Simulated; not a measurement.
The system is NiO2.

```xyz
3
Lattice="2.4377 -1.4070 0.0000 2.4377 1.4070 0.0000 -1.6073 0.0000 4.5253" Properties=species:S:1:pos:R:3 pbc="T T T"
Ni    0.0000    0.0000    0.0000
O     0.0413    0.0000    3.4800
O     3.2268    0.0000    1.0453
```

Base run:

- Program: an electronic-structure code
- Functional: PBEsol
- Potentials or basis: built-in PAW
- Cutoff: 420 eV
- Density cutoff: 1680 eV
- k mesh: 11 × 11 × 6
- Occupations: fermi-dirac, width 0.05 eV
- Spin: collinear spin, ferromagnetic start
- Starting moments: [1.0, 0.0, 0.0] μB
- Hubbard terms: Ni d U = 1 eV

Its results: band gap on the k mesh 0.84 eV, indirect (least direct gap 0.99 eV); pressure -17.3 GPa; net moment 0.00 μB per cell; largest force 2.082 eV/Å.

Problem. The run is repeated on the same cell with these changes: hubbard terms from Ni d U = 1 eV to Ni d U = 2 eV. What comes out?

Solution. Band gap on the k mesh 0.98 eV, indirect (least direct gap 1.13 eV); pressure -17.1 GPa; net moment 0.00 μB per cell; largest force 2.050 eV/Å.

Caveats: the magnetic or orbital state may not be the lowest; the PAW data sets come from PBE, with cores solved anew for the run's functional, which leaves a small shift of forces and pressure; forces of over 1 eV/Å show positions far from the minimum, so gaps and moduli don't describe the material at rest.

Not every run made on this cell is shown here.

Of two timed runs behind this (PBEsol+U band structure; inputs of 3 atoms), the shorter took 56 s of wall time and the longer 58 s, on 2 threads of AMD EPYC (Zen 3). Launch command: `dft run input.yaml --threads 2 --pin off --max-ram 5632MiB --backend cpu --events-out ev --progress --plain --runs-dir out`. The hosts were shared, so the times are rough. The program was a development build.
